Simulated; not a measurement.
## MnIr: which solution is lowest?

We look at MnIr: an experimental structure (space group P4/mmm), with 2 atoms per cell. The computed pressure is over 10 GPa in size, so the cell is far from the computed equilibrium volume. Source: COD entry 1537920, which need not be the ambient phase.

```
CELL_PARAMETERS angstrom
2.72590 0.00000 0.00000
0.00000 2.72590 0.00000
0.00000 0.00000 3.64300
ATOMIC_POSITIONS crystal
Mn 0.50000 0.50000 0.50000
Ir 0.00000 0.00000 0.00000
```

Atoms are numbered from 1 in the order listed.

Level of theory: DFT, PBE, PAW, plane waves, scalar-relativistic.

- Plane-wave cutoff: 420 eV
- k-point mesh: 11×11×8 (Γ-centred)
- Occupations: Gaussian smearing, 0.05 eV
- Valence electrons: 32

Moments by site are taken inside atomic spheres; the rest lies between them.

With one magnetic atom in the cell its copies can only be parallel; orders in a larger cell may lie lower.

Only collinear orders within this cell were tried; the true ground state may need a larger cell.

Problem. Order these self-consistent states from lowest to highest free energy.
A. spin-polarised on one atom of the cell, site moments Mn1 2.60, Ir2 -0.10 μB, total 2.53 μB per cell, no gap on the k-mesh; pressure -1.1 GPa
B. spin-polarised on one atom of the cell, site moments Mn1 1.74, Ir2 -0.14 μB, total 1.60 μB per cell, no gap on the k-mesh; pressure -10.1 GPa
C. non-magnetic, no gap on the k-mesh; pressure -17.3 GPa

Solution. B (0.0 meV/atom), A (8.9 meV/atom), C (74.1 meV/atom).

Run times: 3 timed runs behind this (inputs of 2 atoms) took 7 to 37 s of wall time each, on 2 threads (processor not recorded). The program was a development build.
